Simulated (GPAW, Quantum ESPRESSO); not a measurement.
This is a calculation of TaAl3 for Quantum ESPRESSO 7.5. 

Contents of pw.in:

```
&CONTROL
  calculation = 'scf'
  prefix = 'pwscf'
  outdir = './tmp'
  pseudo_dir = './pseudo'
  tprnfor = .true.
  tstress = .true.
  disk_io = 'low'
/
&SYSTEM
  ibrav = 0
  celldm(1) = 8
  nat = 4
  ntyp = 2
  ecutwfc = 56
  ecutrho = 448
  nbnd = 18
  occupations = 'smearing'
  smearing = 'fd'
  degauss = 0.00367493
/
&ELECTRONS
  conv_thr = 8d-10
  electron_maxstep = 120
  mixing_beta = 0.5
/
ATOMIC_SPECIES
Ta   180.9479 ta_pbesol_v1.uspp.F.UPF
Al    26.9815 al_pbesol_v1.uspp.F.UPF
CELL_PARAMETERS alat
 -0.4536759993695   0.4536759993695   1.0086649405956
  0.4536759993695  -0.4536759993695   1.0086649405956
  0.4536759993695   0.4536759993695  -1.0086649405956
ATOMIC_POSITIONS crystal
Ta     0.5000000000    0.5000000000    0.0000000000
Al     0.2500000000    0.7500000000    0.5000000000
Al     0.7500000000    0.2500000000    0.5000000000
Al     0.0000000000    0.0000000000    0.0000000000
K_POINTS automatic
10 10 10 0 0 0
```

The input pp_density.in:

```
&INPUTPP
  prefix = 'pwscf'
  outdir = './tmp'
  filplot = 'density.dat'
  plot_num = 0
/
&PLOT
  nfile = 1
  filepp(1) = 'density.dat'
  iflag = 3
  output_format = 6
  fileout = 'density.cube'
/
```

File pp_potential.in:

```
&INPUTPP
  prefix = 'pwscf'
  outdir = './tmp'
  filplot = 'potential.dat'
  plot_num = 11
/
&PLOT
  nfile = 1
  filepp(1) = 'potential.dat'
  iflag = 3
  output_format = 6
  fileout = 'potential.cube'
/
```

Potentials or basis: GBRV 1.5 PBEsol.

The run is started by

```bash
$ OMP_NUM_THREADS=1 mpirun -n 2 pw.x -nk 2 -in pw.in > pw.out
$ OMP_NUM_THREADS=1 mpirun -n 1 pp.x -in pp_density.in > pp_density.out
$ OMP_NUM_THREADS=1 mpirun -n 1 pp.x -in pp_potential.in > pp_potential.out
```

What does the same run look like in GPAW 26.7.0 (ASE script)? Potentials or basis there: PAW data sets generated for this functional, cutoff 600 eV.

As run (cutoffs and basis follow the program's own potentials, and thresholds, step limits or extra output files can differ):

run.py

```python
from ase import Atoms
from ase.dft.bandgap import bandgap
from ase.io import write
from ase.units import Bohr, GPa
from gpaw import GPAW, PW, setup_paths
from gpaw.elf import elf_from_dft_calculation

setup_paths.insert(0, '.')

atoms = Atoms(['Ta', 'Al', 'Al', 'Al'],
              cell=[[-1.9206, 1.9206, 4.2701],
                    [1.9206, -1.9206, 4.2701],
                    [1.9206, 1.9206, -4.2701]],
              scaled_positions=[[0.5, 0.5, 0.0],
                                [0.25, 0.75, 0.5],
                                [0.75, 0.25, 0.5],
                                [0.0, 0.0, 0.0]],
              pbc=True)

calc = GPAW(mode=PW(600),
            xc='PBEsol',
            kpts={'size': (10, 10, 10), 'gamma': True},
            occupations={'name': 'fermi-dirac', 'width': 0.05},
            nbands=24,
            convergence={'density': 1e-05, 'energy': 1e-05},
            maxiter=150,
            txt='gpaw.txt')
atoms.calc = calc
energy = atoms.get_potential_energy()
forces = atoms.get_forces()
stress = atoms.get_stress()
calc.write('gs.gpw')
write('result.traj', atoms)
print(f'Energy: {energy:.6f} eV')
print('Forces (eV/A):')
print(forces.round(4))
print('Stress (GPa):', (stress / GPa).round(3))
print('Fermi level:', round(calc.get_fermi_level(), 4), 'eV')
print(f'Gap: {bandgap(calc)[0]:.4f} eV, direct: {bandgap(calc, direct=True)[0]:.4f} eV')

# fields on the real-space grid
write('density.cube', atoms, data=calc.get_pseudo_density() * Bohr**3)
write('potential.cube', atoms, data=calc.get_electrostatic_potential())
write('elf.cube', atoms, data=elf_from_dft_calculation(calc).data)
```

Potentials or basis: PAW data sets generated in the run's folder for this functional, pw.

Command:

```sh
$ gpaw-setup -f PBEsol Al Ta
$ OMP_NUM_THREADS=1 python run.py
```

Both were run:

|  | Quantum ESPRESSO | GPAW |
| --- | --- | --- |
| Pressure | -1.6 GPa | -1.1 GPa |

Pressure is positive in compression.

Wall time with 4 atoms in the input: PBEsol single point in Quantum ESPRESSO, 77 s on 2 MPI ranks, on Arm Neoverse V1. Time covers all that its run computed. The hosts were shared with other jobs.
